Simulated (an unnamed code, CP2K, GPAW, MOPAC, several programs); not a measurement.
**Many methods on one cell: Sr2NCl (R-3m)**

A 4-atom cell of Sr2NCl started from a crystallographic database, relaxed with r2SCAN in the unnamed code, was computed with several methods. It is trigonal, R-3m (No. 166); a = 3.889 Å, c = 21.102 Å in the conventional setting, 23.03 Å³ an atom. Sr is surrounded by 3 N at 2.61 Å and 3 Cl at 3.13 Å; N is surrounded by 6 Sr at 2.61 Å; Cl is surrounded by 6 Sr at 3.13 Å. Calculated for a static, non-magnetic cell.

```yaml
crystal:
  lattice:
    - [1.94426, 1.12252, 7.03393]
    - [-1.94426, 1.12252, 7.03393]
    - [0.00000, -2.24503, 7.03393]
  atoms:
    - { symbol: Sr, position: [0.23020, 0.23020, 0.23020] }
    - { symbol: Sr, position: [0.76980, 0.76980, 0.76980] }
    - { symbol: N, position: [0.50000, 0.50000, 0.50000] }
    - { symbol: Cl, position: [0.00000, 0.00000, 0.00000] }
```

Gaps and times are for a single point on this cell; volume and bulk modulus come from each method's own relaxation or energy curve at fixed shape, which is too stiff where a cell has free coordinates or axes. Times are rough, from shared hosts (Arm Neoverse V1), and each method has its own mesh and cell size. A dagger marks a closed or tiny gap in a crystal that DFT finds insulating: a failure of the method or a wrong SCF state. A double dagger marks a value from a curve with shape and coordinates held. PM6 (MOPAC), PM7 (MOPAC) treat a cluster of cells at its zone centre, which samples few k points: where these miss a band edge, the gap comes out too large for that reason alone. Gaps from k meshes are read at a limited set of points (mesh, symmetry points, PBE's band edges), so each method's own least gap may be somewhat smaller. xTB and the PM methods were fitted mostly to molecules, and can miss a solid's gap by electronvolts. Minimal bases can be far off for gaps. d marks a direct gap, i an indirect one (no mark: not told apart), a dash a value that wasn't computed or didn't pass its checks.

```csv
method,kind,gap (eV),own volume (Å³/atom),bulk modulus (GPa),atoms computed,processor time
light PBE (260 eV and a coarse mesh),light plane-wave,1.90 d,–,–,4,1.5 s
PBE,semilocal,1.91 d,23.46,52‡,4,8.3 s
PM7 (MOPAC),semi-empirical,4.35,–,–,108,–
PM6 (MOPAC),semi-empirical,2.89,–,–,108,–
r2SCAN,semilocal,2.21 d,23.03,58‡,4,24 s
PBE/SZV (CP2K),small basis,overlap 0.03†,–,–,4,–
PBE/DZVP (CP2K),small basis,2.05 i,23.68‡,52‡,4,–
PBE/single zeta (GPAW),small basis,0.69 i,–,–,4,–
```

Against r2SCAN (2.21 eV) and with closed or daggered gaps left aside, the nearest gap at the points sampled is that of PBE/DZVP (CP2K) (-0.16 eV) and the farthest that of PM7 (MOPAC) (+2.14 eV). r2SCAN is only a yardstick of convenience: semilocal gaps usually lie below measured ones, which GLLB-SC and hybrids aim to mend.

Volumes against r2SCAN's: PBE +1.9 %.

Runs without a result: GFN1-xTB (tblite) (single point), GFN2-xTB (tblite) (single point), GLLB-SC (GPAW) (single point, out of time).
